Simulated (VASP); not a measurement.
SiO2 (Quartz):

```
Si O
1.0
     4.91580    0.00000    0.00000
    -2.45790    4.25721    0.00000
     0.00000    0.00000    5.40910
Si O
3 6
Direct
  0.53030 0.00000 0.33333
  0.00000 0.53030 0.66667
  0.46970 0.46970 0.00000
  0.14620 0.41420 0.88100
  0.58580 0.73200 0.21433
  0.26800 0.85380 0.54767
  0.41420 0.14620 0.11900
  0.73200 0.58580 0.78567
  0.85380 0.26800 0.45233
```

```yaml
Program: VASP 6.6.1
Task: relaxation of cell and atoms
Functional: PBE
Potentials_or_basis: VASP PAW PBE potentials, release 64 (Si, O)
Cutoff: 600 eV
k_mesh: 6 × 6 × 5
Occupations: gaussian, width 0.03 eV
Spin: no spin polarisation
```

At the start: pressure 7.0 GPa; volume 12.58 Å³/atom.

Q: How do energy, volume and symmetry change on relaxing?

A: Over 25 steps the energy falls by 10.9 meV/atom and the volume is 13.31 Å³/atom (+5.8 %); space group P3_121 (No. 152, to 0.05 Å).

Step by step:
```csv
step,energy change (eV),largest force (eV/Å),pressure (GPa),volume (Å³)
1,0.0000,0.3794,7.02,113.20
2,0.0866,0.6015,-8.39,122.47
3,-0.0866,0.0555,0.01,116.92
4,-0.0866,0.0480,0.13,116.84
5,-0.0873,0.0426,0.12,116.96
6,-0.0889,0.0380,0.08,117.32
7,-0.0904,0.0863,-0.07,118.05
8,-0.0910,0.0595,-0.01,118.12
9,-0.0915,0.0915,0.01,118.22
10,-0.0916,0.1723,0.05,118.41
11,-0.0917,0.1324,0.03,118.32
12,-0.0919,0.1289,0.03,118.35
13,-0.0927,0.1181,0.03,118.45
14,-0.0940,0.0976,0.02,118.65
15,-0.0959,0.0616,0.00,119.05
16,-0.0968,0.0598,-0.14,119.86
17,-0.0969,0.0609,-0.06,119.62
18,-0.0972,0.0373,0.00,119.61
19,-0.0974,0.0657,0.13,119.60
20,-0.0976,0.0500,0.13,119.61
21,-0.0979,0.0079,0.12,119.67
22,-0.0979,0.0115,0.12,119.68
23,-0.0979,0.0085,0.07,119.72
24,-0.0979,0.0103,-0.04,119.79
25,-0.0979,0.0091,-0.02,119.78
```

Final structure:
```cif
data_structure
_symmetry_space_group_name_H-M 'P 1'
_symmetry_Int_Tables_number 1
_cell_length_a 5.0146
_cell_length_b 5.0146
_cell_length_c 5.5003
_cell_angle_alpha 90.000
_cell_angle_beta 90.000
_cell_angle_gamma 120.000
_cell_volume 119.78
loop_
_atom_site_label
_atom_site_type_symbol
_atom_site_fract_x
_atom_site_fract_y
_atom_site_fract_z
_atom_site_occupancy
Si1 Si 0.52491 0.00000 0.33333 1
Si2 Si 0.00000 0.52491 0.66667 1
Si3 Si 0.47509 0.47509 0.00000 1
O1 O 0.15651 0.41455 0.87366 1
O2 O 0.58545 0.74196 0.20699 1
O3 O 0.25804 0.84349 0.54032 1
O4 O 0.41455 0.15651 0.12634 1
O5 O 0.74196 0.58545 0.79301 1
O6 O 0.84349 0.25804 0.45968 1
```

Timing: the PBE cell relaxation behind this (9 atoms in its input) took 11 min (wall time) on 4 MPI ranks of Intel Xeon Platinum 8175M (Skylake/Cascade Lake). The command was `mpirun -np 4 vasp_std > vasp.out`. The host was shared with other jobs.
